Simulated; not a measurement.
What DFT gives for Li$_{2}$CaSiO$_{4}$

```
CELL_PARAMETERS angstrom
-2.53304 2.53304 3.25526
2.53304 -2.53304 3.25526
2.53304 2.53304 -3.25526
ATOMIC_POSITIONS crystal
Si 0.00000 0.00000 0.00000
Ca 0.50000 0.50000 0.00000
O 0.33100 0.33100 0.37800
O 0.66900 0.04700 0.00000
O 0.95300 0.95300 0.62200
O 0.04700 0.66900 0.00000
Li 0.75000 0.25000 0.50000
Li 0.25000 0.75000 0.50000
```

The numbers come from plane-wave PAW DFT: PBE, no spin polarisation, 420 eV, 7×7×7 Γ-centred k points, fermi-dirac occupations (width 0.1486 eV). Nothing was relaxed.

(1) Give the Bader charges.

(2) What is the formation energy?

(3) What is the band gap?

(4) Which atom feels the largest force, and which way?

(5) What does the stress say?

Origin: a database entry at a rescaled volume.

Results:

(1) Bader charges in e: Li +0.88, Ca +1.57, Si +3.23, O -1.64. In the mean Si gives up most and O takes most.

(2) -2.68 eV an atom against the elements' usual phases (free molecules for gases, crystals otherwise, with no correction for O₂ or N₂), so it is bound against them; other compounds may still compete. Relaxing would lower it.

(3) The gap is 5.35 eV, indirect (the least direct gap found is 5.86 eV). A semilocal functional usually gives too small a gap.

(4) The largest is on O5 (and as large on other atoms): 0.54 eV/Å, components (-0.33, -0.33, 0.27). It makes 176° with the line to a nearest neighbour, Si1 at 1.64 Å, pointing away from it.

(5) The pressure is 2.4 GPa (compression positive), so with the atoms held at these fractions the cell would first expand.

The run behind this (8 atoms in its input) took 2.2 min on one thread (processor not recorded). The program was a development build.
